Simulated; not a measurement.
**HfOs: what relativity and spin–orbit coupling change**

```
CELL_PARAMETERS angstrom
3.23900 0.00000 0.00000
0.00000 3.23900 0.00000
0.00000 0.00000 3.23900
ATOMIC_POSITIONS crystal
Hf 0.00000 0.00000 0.00000
Os 0.50000 0.50000 0.50000
```

Atom numbers follow the list: Hf1, Os2.

Conventional cell: a = 3.239 Å, b = 3.239 Å, c = 3.239 Å, α = 90.00°, β = 90.00°, γ = 90.00°. Hf (atom 1) is surrounded by 8 Os at 2.81 Å. Around Os (atom 2) lie 8 Hf at 2.81 Å.

The cell is COD entry 1523505, as deposited and not checked against the literature; nothing was relaxed.

One fixed cell is solved with PBE by LAPW (all electrons) under different relativistic treatments. Pressure is positive in compression.

The runs use a Γ-centred 10×10×10 k mesh, Fermi–Dirac smearing of 0.05 eV, basis error target 1 meV/atom, no spin polarisation.

```json
{"setting": "scalar-relativistic", "P (GPa)": "4.31"}
{"setting": "non-relativistic", "P (GPa)": "?"}
{"setting": "with spin–orbit coupling", "P (GPa)": "?"}
{"setting": "scalar-relativistic, point nuclei", "P (GPa)": "4.29"}
```

(1) What belongs in the row "non-relativistic", column "P (GPa)"?

(2) Fill in "P (GPa)" for the row "with spin–orbit coupling".

Results:

(1) 20.75.

(2) 4.46.

Cost: 4 timed runs behind this (inputs of 2 atoms) took 17 s to 3.2 min of wall time each, on one thread of Intel Xeon 6975P-C (Granite Rapids), where recorded. Launch command of the longest: `dft run input.yaml --threads 1 --pin off --max-ram 2048MiB --backend cpu --events-out ev --progress --plain --runs-dir out`. Some hosts were shared with other jobs. The program was a development build.
